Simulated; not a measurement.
## What DFT gives for SrGa2H2

```xyz
5
Lattice="2.2028 3.8154 0.0000 -2.2028 3.8154 0.0000 0.0000 0.0000 4.7124" Properties=species:S:1:pos:R:3 pbc="T T T"
Ga   -0.0002    2.5438    2.1941
Ga    0.0002    5.0871    2.5183
H    -0.0002    2.5438    0.5028
H     0.0002    5.0871    4.2096
Sr    0.0000    0.0000    0.0000
```

Level: r2SCAN, no spin polarisation; 500 eV; 9×9×7 Γ-centred mesh; fermi-dirac occupations (width 0.1 eV); the program, fixed geometry.

- Formation energy: -0.52 eV an atom against the elements' usual phases (free molecules for gases, crystals otherwise, with no correction for O₂ or N₂), so it is bound against them; other compounds may still compete. Relaxing would lower it.
- Electronic structure: It is a semimetal on this mesh, with about 0.073 states/eV a cell as the mean within 0.25 eV of the Fermi level, mostly Ga p (82 %).
- Stress: The pressure is -0.9 GPa (compression positive), so with the atoms held at these fractions the cell would first shrink.
- Forces: The largest is on Ga1 (and as large on other atoms): 0.14 eV/Å, components (0.00, 0.00, -0.14). It makes 0° with the line to a nearest neighbour, H3 at 1.69 Å, pointing towards it.
- Contacts: Ga–H at 1.69 Å: least valence density 0.58 e/Å³ and ELF 0.43 there. Sr–H at 2.59 Å: least valence density 0.11 e/Å³ and ELF 0.07 there. These are pseudo-fields; inside the PAW spheres they differ from the all-electron ones.

Origin: a database entry at a rescaled volume.

Cost: the run behind this (5 atoms in its input) took 90 s (wall time) on one thread (processor not recorded). The program was a development build.
